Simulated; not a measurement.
## NbRu, one cell by several methods

```yaml
crystal:
  lattice:
    - [3.00000, 0.00000, 0.00000]
    - [0.00000, 3.00000, 0.00000]
    - [0.00000, 0.00000, 3.38000]
  atoms:
    - { symbol: Nb, position: [0.00000, 0.00000, 0.00000] }
    - { symbol: Ru, position: [0.50000, 0.50000, 0.50000] }
```

Atom numbers follow the list: Nb1, Ru2.

The geometry is COD entry 1538200, unchecked; take it as a test cell.

Spin polarisation is left out, and whether a magnetic state lies lower isn't shown here.

Methods: DFT, PBE, PAW with the program's default frozen-core files, scalar-relativistic; DFT, PBE, all-electron PAW with datasets made for the crystal, scalar-relativistic; DFT, PBE, all-electron LAPW, scalar-relativistic.

For PAW: a Γ-centred 11×11×10 k mesh, Fermi–Dirac smearing of 0.05 eV, cutoff 420 eV, no spin polarisation. The crystal-made all-electron datasets (AE datasets) take a cutoff of 260 eV at this cell. LAPW targets a basis error of 0.5 meV/atom. The runs share mesh, smearing and spin set-up. Plane-wave (PAW) pressures include the program's estimate of the Pulay term.

Stress and pressure are positive in compression.

No spin–orbit coupling: at heavy atoms the gradients can be off by tens of per cent for that reason.

In a metal, gradients converge slowly with the k mesh: the values move by tens of per cent from one mesh to another, at times in sign, so only the comparison on one mesh counts.

Levels count from the Fermi level.

```
                             quantity     PAW  AE datasets    LAPW
                       pressure (GPa)   12.96        12.93   12.93
                      stress xx (GPa)   13.11        13.09   13.09
                      stress zz (GPa)   12.65        12.60   12.60
       highest filled level at A (eV)  -0.268       -0.268  -0.268
         lowest empty level at A (eV)   0.559        0.560   0.560
       highest filled level at X (eV)  -0.946       -0.947  -0.947
         lowest empty level at X (eV)   0.244        0.243   0.243
       highest filled level at R (eV)  -0.890       -0.888  -0.888
         lowest empty level at R (eV)   0.752        0.753   0.753
field gradient Vzz at Ru2 (10²¹ V/m²)    3.71         3.89       –
```

PAW's pressure differs from the LAPW value by +0.03 GPa.

Cost: 3 timed runs behind this (inputs of 2 atoms) took 13 to 33 s of wall time each, on one thread (processor not recorded). Launch command: `dft run input.yaml --threads 1 --pin off --max-ram 2048MiB --backend cpu --events-out ev --progress --plain --runs-dir out`. The program was a development build.
